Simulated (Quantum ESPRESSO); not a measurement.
Crystal: CeO2.

```xyz
3
Lattice="0.0000 2.7037 2.7037 2.7037 0.0000 2.7037 2.7037 2.7037 0.0000" Properties=species:S:1:pos:R:3 pbc="T T T"
Ce    0.0000    0.0000    0.0000
O     4.0555    4.0555    4.0555
O     1.3518    1.3518    1.3518
```

Base run:

* Program: Quantum ESPRESSO 7.5
* Functional: PBE
* Potentials or basis: SSSP 1.3 efficiency PBE
* Cutoff: 748 eV
* Density cutoff: 5987 eV
* k mesh: 9 × 9 × 9
* Occupations: fermi-dirac, width 0.05 eV
* Spin: collinear spin, ferromagnetic start
* Starting moments: [1.0, 0.0, 0.0] μB

Its results: band gap on the k mesh 2.02 eV, indirect (least direct gap 2.08 eV); pressure 6.5 GPa; net moment 0.00 μB per cell.

Problem. After a change of settings the same cell gave: band gap on the k mesh 1.98 eV, indirect (least direct gap 2.04 eV); pressure 8.7 GPa; net moment 0.00 μB per cell. Which change was it?
A. potentials or basis from SSSP 1.3 efficiency PBE to JTH 2.0 PBE; cutoff from 748 eV to 680 eV; density cutoff from 5987 eV to 4082 eV; k mesh from 9 × 9 × 9 to 7 × 7 × 7
B. functional from PBE to PBEsol
C. functional from PBE to LDA

Solution. A.

Caveats: the magnetic or orbital state may not be the lowest; spin-orbit coupling is left out, which moves the levels of the heavy elements; without U or exact exchange the f levels are misplaced, which can shift volumes; an odd mesh through Γ misses points on the zone boundary, where band edges often lie (some runs).

Not every run made on this cell is shown here.

Cost: 4 timed runs behind this (inputs of 3 atoms) took 82 s to 14 min of wall time each, on 1 to 2 threads or MPI ranks of various Arm Neoverse and Intel Xeon processors. For example: PBEsol single point, 82 s on 2 MPI ranks; LDA band structure, 2.5 min on one thread; PBE single point, 2.8 min on one thread. This isn't a like-for-like benchmark. The hosts were shared with other jobs.
